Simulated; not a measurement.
Cs2PtC2 (P-3m1) from a database structure, relaxed with r2SCAN, was run under altered settings. All numbers are computed, without spin polarisation but where a row says otherwise.

```xyz
5
Lattice="5.6794 0.0000 0.0000 -2.8397 4.9185 0.0000 0.0000 0.0000 5.2288" Properties=species:S:1:pos:R:3 pbc="T T T"
Cs    0.0000    3.2790    1.4345
Cs    2.8397    1.6395    3.7942
Pt    0.0000    0.0000    0.0000
C     0.0000    0.0000    1.9826
C     0.0000    0.0000    3.2461
```

The base run's other keys:
```yaml
kpoints:
  mp_grid: { grid: [3, 3, 2] }
hamiltonian:
  xc: hse06
scf:
  occupations: { method: fixed }
  n_extra_bands: 5
```

It takes 17 iterations with 2849 plane waves at 420 eV and 6 k points, and leaves a mean stress of +0.83 GPa. The gap over this mesh is 2.011 eV. It ran on 4 threads of AMD EPYC (Zen 3), with other jobs on the host.

Outcomes, with energy and stress as changes against the base:
```
                                  setting    outcome  ΔF (meV/atom)  Δ mean stress (GPa)  gap on the mesh (eV)  iterations  wall time
PBE hybrid, exx coeff 0.05, omega 0.1 1/Å  converged              –                 +0.7                 1.380          14       25 s
PBE hybrid, exx coeff -0.2, omega 0.3 1/Å    refused              –                    –                     –           –     0.07 s
                       basis.ecutwfc: 500  converged           -1.3                  0.0                 2.010          17       39 s
```
A dash marks a value that wasn't obtained or can't be compared. Stress is positive in compression. The base took 29 s. The base's mesh is coarse for a hybrid, so its own values aren't converged.

- PBE hybrid, exx coeff 0.05, omega 0.1 1/Å. That is 5 % exact exchange, screened with ω = 0.1 1/Å, against HSE06's 25 % screened at 0.208 1/Å. The mean stress moves by +0.7 GPa (single components by up to 1.6) and the gap on the mesh by -0.631 eV (to 1.380). Totals of different functionals aren't comparable. The program warns that on this mesh the truncation of the exchange isn't bounded, so part of the change can be an error of the mesh.
- PBE hybrid, exx coeff -0.2, omega 0.3 1/Å. It is rejected at once. Error: invalid value for `hamiltonian.xc.exx.coeff`: must be finite and in (0, 1]; got -0.2
- basis.ecutwfc: 500. 3709 plane waves in place of 2849. The free energy moves by -1.3 meV an atom, the mean stress by 0.0 GPa and the gap on the mesh by 0.000 eV (to 2.010). The base cutoff was converged to that degree.

Spin-orbit coupling is left out, which matters wherever the heavy atoms make up the band edges.

The stress of a hybrid is loosely converged in these runs.

The meshes of the hybrids are coarse, so their gaps aren't converged to the digits shown.
